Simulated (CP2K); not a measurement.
**TaRu under changes of volume**

One of the cells (16.185 Å³/atom); the others are scaled copies at fixed shape and fractional positions:

```xyz
2
Lattice="3.1870 0.0000 0.0000 0.0000 3.1870 0.0000 0.0000 0.0000 3.1870" Properties=species:S:1:pos:R:3 pbc="T T T"
Ta    1.5935    1.5935    1.5935
Ru    0.0000    0.0000    0.0000
```

- Program: CP2K 2026.2
- Functional: PBEsol
- Potentials or basis: POTENTIAL_UZH Ta GTH-PBE-q13, Ru GTH-PBE-q16; TZVP-MOLOPT-PBE-GTH basis
- Density cutoff: 6123 eV
- k mesh: 8 × 8 × 8
- Occupations: fermi-dirac, width 0.05 eV
- Spin: no spin polarisation

```tsv
volume (Å³/atom)	energy over the lowest point (meV/atom)	pressure (GPa)
15.214	5.85	6.0
15.538	0.00	0.1
15.861	5.63	-5.3
16.185	?	?
16.509	46.54	-14.4
16.833	79.74	-18.2
17.156	120.24	-21.7
```

Problem. What does the run at 16.185 Å³/atom give?

Solution. Energy over the lowest point 21.51 meV/atom; pressure -10.1 GPa.

Worked out: A Birch-Murnaghan fit of order 3 (a polynomial in V^(-2/3)) to the other rows has its minimum at 15.53 Å³/atom with B0 = V·E''(V) = 272 GPa and B' = 4.4. It gives 21.48 meV/atom at 16.185 Å³/atom, against the run's 21.51, and -dE/dV = -10.2 GPa, against -10.1.

Energies are extrapolated to zero smearing.

Caveats: the potentials were made for another functional, which shifts forces and pressure; the basis of atomic orbitals isn't converged, which shifts pressures, moduli and gaps.

Time and hardware: 7 timed runs behind this (PBEsol single point; inputs of 2 atoms) took 97 s to 2.8 min of wall time each (median 1.7 min), on one thread of Arm Neoverse N1. Launch command: `OMP_NUM_THREADS=1 cp2k.psmp -i taru_eos.inp -o taru_eos.out`. The hosts were shared with other jobs, which can slow a run.
